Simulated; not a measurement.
Thorium, fcc: convergence with the k-point mesh

Computed with an electronic-structure code, LDA, scalar-relativistic PAW, on the cell held at the measured volume (a = 5.084 Å; spin not included). Errors count from a run at 420 eV on a Γ-centred 18×18×18 mesh with Fermi-Dirac smearing of 0.1 eV, extrapolated to zero width. Fixed here: cutoff 420 eV, Fermi-Dirac width 0.1 eV. The SCF starts from atomic densities corrected by a trained network.

```tsv
k-mesh	E(σ→0) error (meV/atom)	P (GPa)	SCF iterations
2×2×2	-1337.9	-21.27	7
3×3×3	670.9	0.02	6
4×4×4	326.1	-0.74	6
5×5×5	23.3	-4.53	6
7×7×7	-13.2	-6.61	6
11×11×11	2.8	-5.73	6
15×15×15	2.0	-5.74	6
```

Problem. What does the run at 9×9×9 give (k-mesh)?

Solution. E(σ→0) error (meV/atom): 6.8; P (GPa): -5.39; SCF iterations: 6.

Within 5 meV/atom of the last row: from 9×9×9 on.

Cost: 9 timed runs behind this took 0.21 to 1.1 s of wall time each (median 0.26 s), on 2 threads of AMD EPYC 9R45 (Zen 5). The hosts were shared, and the program was a development build.
